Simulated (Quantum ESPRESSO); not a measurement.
Crystal: Fe.

```
Fe
1.0
     0.00000    1.94174    1.96511
     1.49844    0.00000    1.96511
     1.49844    1.94174    0.00000
Fe
1
Cartesian
  0.0000 0.0000 0.0000
```

- Program: Quantum ESPRESSO 7.5
- Task: single point
- Functional: PBEsol
- Potentials or basis: GBRV 1.5 PBEsol
- Cutoff: 762 eV
- Density cutoff: 6095 eV
- k mesh: 13 × 13 × 13
- Occupations: fermi-dirac, width 0.05 eV
- Spin: collinear spin, ferromagnetic start
- Starting moments: [3.0] μB

On this cell: pressure -8.6 GPa; net moment 2.27 μB per cell; site moments Fe +2.31 μB; band gap on the k mesh none (metal or under the smearing width).

The same run follows on a disturbed copy (cell strained at random at fixed volume):

```
Fe
1.0
     0.02266    1.95064    1.98371
     1.54059    0.03774    1.96369
     1.53438    1.92558    0.04203
Fe
1
Direct
  0.00146 0.98934 0.00323
```

What changes?

The energy (extrapolated to zero smearing) moves by +14.6 meV/atom; pressure -8.1 GPa; net moment 2.28 μB per cell; site moments Fe +2.31 μB; band gap on the k mesh none (metal or under the smearing width).

Stress tensor (GPa, compression positive):
```
-14.33  -0.90  -1.14
 -0.90  -3.73  -2.82
 -1.14  -2.82  -6.23
```

Cost: of two timed runs behind this (PBEsol single point), the shorter needed 55 s of wall time and the longer 2.7 min, on 2 MPI ranks of Arm Neoverse V2. Launch command of the longer: `OMP_NUM_THREADS=1 mpirun -n 2 pw.x -nk 2 -in pw.in > pw.out`. The hosts were shared with other jobs, which can slow a run.
